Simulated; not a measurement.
ScB2:

```
CELL_PARAMETERS angstrom
3.15000 0.00000 0.00000
-1.57500 2.72798 0.00000
0.00000 0.00000 3.52000
ATOMIC_POSITIONS crystal
Sc 0.00000 0.00000 0.00000
B 0.66667 0.33333 0.50000
B 0.33333 0.66667 0.50000
```

Base run:

| Item | Value |
| --- | --- |
| Program | unnamed code |
| Functional | PBEsol |
| Potentials or basis | built-in PAW |
| Cutoff | 420 eV |
| Density cutoff | 1680 eV |
| k mesh | 10 × 10 × 8 |
| Occupations | fermi-dirac, width 0.05 eV |
| Spin | no spin polarisation |
| Hubbard terms | Sc d U = 2 eV |

Its results: band gap on the k mesh none (metal or under the smearing width); pressure -2.3 GPa.

**Question.** The run is repeated on the same cell with these changes: hubbard terms from Sc d U = 2 eV to Sc d U = 1 eV. What comes out?

**Answer.** Band gap on the k mesh none (metal or under the smearing width); pressure -3.6 GPa.

Caveats: U without spin polarisation on a metal has little footing; the PAW data sets come from PBE, with cores solved anew for the run's functional, which leaves a small shift of forces and pressure; the U is typed as a test and isn't derived for this compound.

Not every run made on this cell is shown here.

Timing: of two timed runs behind this (PBEsol+U band structure; inputs of 3 atoms), the shorter took 1.2 s of wall time and the longer 1.3 s, on 2 threads of AMD EPYC 9R45 (Zen 5). The hosts were shared, so the times are rough. The program was a development build.
